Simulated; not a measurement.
## How settings move the results for SbAs

```xyz
2
Lattice="2.0127 1.1621 3.6123 -2.0127 1.1621 3.6123 0.0000 -2.3241 3.6123" Properties=species:S:1:pos:R:3 pbc="T T T"
Sb    0.0000    0.0000    5.4185
As    0.0000    0.0000    0.0000
```

Atom numbers follow the list: Sb1, As2.

The cell is COD entry 9001315, as deposited and not checked against the literature; nothing was relaxed.

No spin–orbit coupling, which matters for the heavy atoms here.

These are results of an electronic-structure code, DFT, PBE, PAW with the program's default frozen-core files, scalar-relativistic, not measurements.

Sampling and basis: a Γ-centred 11×11×11 k mesh, Fermi–Dirac smearing of 0.05 eV, cutoff 420 eV, no spin polarisation. One setting is then changed at a time.

```tsv
k mesh	free energy less the base's (meV/atom)	P (GPa)	Vzz As2 (10²¹ V/m²)
11×11×11 (base)	0.0	-1.07	4.18
3×3×3	-56.5	0.35	4.31
6×6×6	2.9	-1.04	4.63
8×8×8	-0.6	-1.23	4.15
15×15×15	0.6	-1.09	4.14
```

Run times: 5 timed runs behind this (inputs of 2 atoms) took 3.1 to 17 s of wall time each (median 5.1 s), on one thread of Intel Xeon Platinum 8375C (Ice Lake) or Intel Xeon Platinum 8488C (Sapphire Rapids). The hosts were shared, and the program was a development build.
